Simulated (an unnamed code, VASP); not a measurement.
## LaH3 in VASP and in the unnamed code

```
La H
1.0
     0.00000    2.78449    2.78449
     2.78449    0.00000    2.78449
     2.78449    2.78449    0.00000
La H
1 3
Direct
  0.00000 0.00000 0.00000
  0.50000 0.50000 0.50000
  0.75000 0.75000 0.75000
  0.25000 0.25000 0.25000
```

Alike in both runs: functional PBE; k mesh 14 × 14 × 14; occupations gaussian, width 0.1 eV; no spin polarisation.

The unnamed code relaxed the structure, and its values are those at the end. VASP's run is a single point on that final structure, the one shown.

|  | VASP | unnamed code |
| --- | --- | --- |
| version | VASP 6.6.1 | unnamed code |
| potentials or method | VASP PAW PBE potentials, release 64 (La, H) | scalar-relativistic, plane waves, PAW |
| plane-wave cutoff (eV) | 520 | 420 |
| valence electrons in the cell | 14 | 14 |

```csv
,VASP,unnamed code,unnamed code less VASP
gap on the k mesh at the Fermi level (eV),none,none,-
pressure (GPa),-0.3,0.0,+0.25
```

A gap of «none» marks a metal or a gap that the smearing closes.

The runs have no spin-orbit coupling, so splittings on La are missing.

Cost of the runs:

|  | VASP | unnamed code |
| --- | --- | --- |
| wall time | not given | 12 s |
| run on | 1 core | 1 thread |
| processor | Intel Xeon Platinum 8488C (Sapphire Rapids) | Arm Neoverse V2 |
| launch command | `mpirun -np 1 vasp_std > vasp.out` | `dft run input.yaml --threads 1 --pin off --max-ram 2048MiB --backend cpu --events-out ev --progress --plain --runs-dir out` |

Each time is that of a single run on a host shared with other jobs, which can slow it. The unnamed code's time covers its whole relaxation, of 4 steps. The unnamed code was a development build.
